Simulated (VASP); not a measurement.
A run of VASP 6.6.1:

Contents of INCAR:

```
SYSTEM = ZrO2
  PREC = Accurate
  ENCUT = 520
  EDIFF = 1E-6
  ISMEAR = -1
  SIGMA = 0.05
  LREAL = .FALSE.
  LASPH = .TRUE.
  NELM = 100
  ALGO = Normal
  ISIF = 2
  LWAVE = .FALSE.
  LCHARG = .FALSE.
  LMAXMIX = 4
  METAGGA = LAK
  LMIXTAU = .TRUE.
```

KPOINTS

```
regular mesh
0
G
  5 5 5
  0 0 0
```

Contents of POSCAR:

```
ZrO2
1.0
    5.4206002078      0.0000000000      0.0000000000
   -1.9380668938      5.0684057274      0.0000000000
   -1.7099167322     -2.4858155556      4.8865885436
Zr O
3 6
Direct
    0.5000000000      0.0000000000      0.0000000000
    0.6825390900      0.8171148100      0.4996640800
    0.3174609100      0.1828851900      0.5003359200
    0.3264416600      0.8266123100      0.2304471500
    0.8739744400      0.0316541100      0.2855448000
    0.4645998700      0.6253270700      0.7121068200
    0.1260255600      0.9683458900      0.7144552000
    0.5354001300      0.3746729300      0.2878931800
    0.6735583400      0.1733876900      0.7695528500
```

File KPOINTS_OPT:

```
path XGY,LGZ,NGM,RG
10
line-mode
reciprocal
-0.5000000000  0.0000000000  0.0000000000  X
 0.0000000000  0.0000000000  0.0000000000  G

 0.0000000000  0.0000000000  0.0000000000  G
 0.0000000000  0.0000000000  0.5000000000  Y

-0.5000000000  0.0000000000  0.5000000000  L
 0.0000000000  0.0000000000  0.0000000000  G

 0.0000000000  0.0000000000  0.0000000000  G
 0.0000000000  0.5000000000 -0.5000000000  Z

-0.5000000000  0.5000000000 -0.5000000000  N
 0.0000000000  0.0000000000  0.0000000000  G

 0.0000000000  0.0000000000  0.0000000000  G
 0.0000000000  0.5000000000  0.0000000000  M

-0.5000000000  0.5000000000  0.0000000000  R
 0.0000000000  0.0000000000  0.0000000000  G
```

Potentials or basis: VASP PAW PBE potentials, release 64 (Zr_sv, O).

Run with:

```bash
$ cat potpaw_PBE.64/Zr_sv/POTCAR potpaw_PBE.64/O/POTCAR > POTCAR
$ mpirun -np 1 vasp_std > vasp.out
```

Hardware: 1 thread of Intel(R) Xeon(R) 6975P-C (Granite Rapids), with other jobs on the host.

Problem. Estimate the wall time of this run.

Solution. Wall time 25 min on 1 thread of Intel(R) Xeon(R) 6975P-C (Granite Rapids) (shared host), peak memory 0.61 GiB. Counts: scf iterations 44, k points 63.
